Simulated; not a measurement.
EuS under changes of volume

One of the cells (26.424 Å³/atom); the others are scaled copies at fixed shape and fractional positions:

```
Eu S
1.0
     0.00000    2.97850    2.97850
     2.97850    0.00000    2.97850
     2.97850    2.97850    0.00000
Eu S
1 1
Cartesian
  0.0000 0.0000 0.0000
  2.9785 2.9785 2.9785
```

```yaml
Program: an electronic-structure code
Functional: PBEsol
Potentials_or_basis: built-in PAW
Cutoff: "420 eV (not typed: the program's choice for these potentials)"
k_mesh: 8 × 8 × 8
Occupations: fermi-dirac, width 0.05 eV
Spin: collinear spin, ferromagnetic start
Starting_moments: "[7.0, 0.0] μB"
```

```tsv
volume (Å³/atom)	energy over the lowest point (meV/atom)	pressure (GPa)	moment (μB per cell)
24.838	0.00	-3.0	6.96
25.367	11.27	-3.9	6.96
25.895	25.50	-4.7	6.97
26.424	42.26	-5.5	6.98
26.952	?	?	?
27.481	82.28	-6.7	6.99
28.009	105.07	-7.2	6.99
```

Task: What does the run at 26.952 Å³/atom give?

Result: Energy over the lowest point 61.27 meV/atom; pressure -6.1 GPa; moment 6.98 μB per cell.

Worked out: A Birch-Murnaghan fit of order 3 (a polynomial in V^(-2/3)) to the other rows has no minimum within the range. It gives 61.26 meV/atom at 26.952 Å³/atom, against the run's 61.27, and -dE/dV = -6.1 GPa, against -6.1. A straight line through the other rows of the moment, of slope 0.0109 μB per Å³/atom, gives 6.98 μB, against the run's 6.98.

Energies are extrapolated to zero smearing.

Caveats: a cell with one magnetic atom can't hold antiferromagnetic order, which such compounds often take; without U or exact exchange the f levels are misplaced, which can close gaps and shift moments and volumes; the PAW data sets come from PBE, with cores solved anew for the run's functional, which leaves a small shift of forces and pressure.

Time and hardware: 7 timed runs behind this (PBEsol single point; inputs of 2 atoms) took 5.3 to 6.7 s of wall time each (median 6 s), on one thread of Intel Xeon at 2.3 GHz. Launch command: `dft run input.yaml --threads 1 --pin off --max-ram 3584MiB --backend cpu --events-out ev --progress --plain --runs-dir out`. The hosts were shared, so the times are rough. The program was a development build.
